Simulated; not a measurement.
Below is a relaxed structure of AlRu. The cell was found from a structure generator's guess, not taken from experiment.

Computed with DFT PBE, scalar-relativistic, plane waves, PAW. Cutoff 420 eV, Γ-centred mesh, Gaussian smearing, no spin polarisation.

```
Al Ru
1.0
     2.89595    0.00000    0.00000
    -1.44798    2.50797    0.00000
     0.00000    0.00000    3.88940
Al Ru
1 1
Direct
  0.00000 0.00000 0.00000
  0.66667 0.33333 0.50000
```

Formation energies are uncorrected and refer to the elements' standard structures at the same level.

**Question.** Find its symmetry and describe it.

**Answer.** P-6m2 (No. 187). Conventional cell: a = 2.896 Å, c = 3.889 Å. Al is surrounded by 6 Ru at 2.56 Å and 6 Al at 2.90 Å; Ru has 6 Al at 2.56 Å and 6 Ru at 2.90 Å.

**Question.** What is its formation energy per atom?

**Answer.** −0.47 eV/atom.

**Question.** Is it a metal?

**Answer.** Yes, bands cross the Fermi level on the 24×24×14 mesh.

**Question.** From what recipe could a structure generator have reached it?

**Answer.** One such recipe: species swapped into a database cell of WC (P-6m2, No. 187). Other recipes can lead to the same cell.

The last run used a 24×24×14 mesh (in the run's order of axes) for its 2-atom cell and Gaussian smearing of 0.10 eV. A structure relaxed within its symmetry needn't be a true minimum. Another cell of AlRu relaxed alike, in Pm-3m (a cell as deposited in COD), lies 172 meV/atom lower, so this cell isn't the stable form at this level.

Wall time of the runs with 2 atoms in the input, where recorded: PBE single point (2 runs), 1.2 to 4.2 s each; PBE cell relaxation (3 runs), 21 to 79 s each. They ran on one thread of Intel Xeon Platinum 8259CL (Skylake/Cascade Lake). Launch command: `dft run input.yaml --threads 1 --pin off --max-ram 2560MiB --backend cpu --events-out ev --progress --plain --runs-dir out`. Each time covers all that its run computed. The hosts were shared, and the program was a development build.
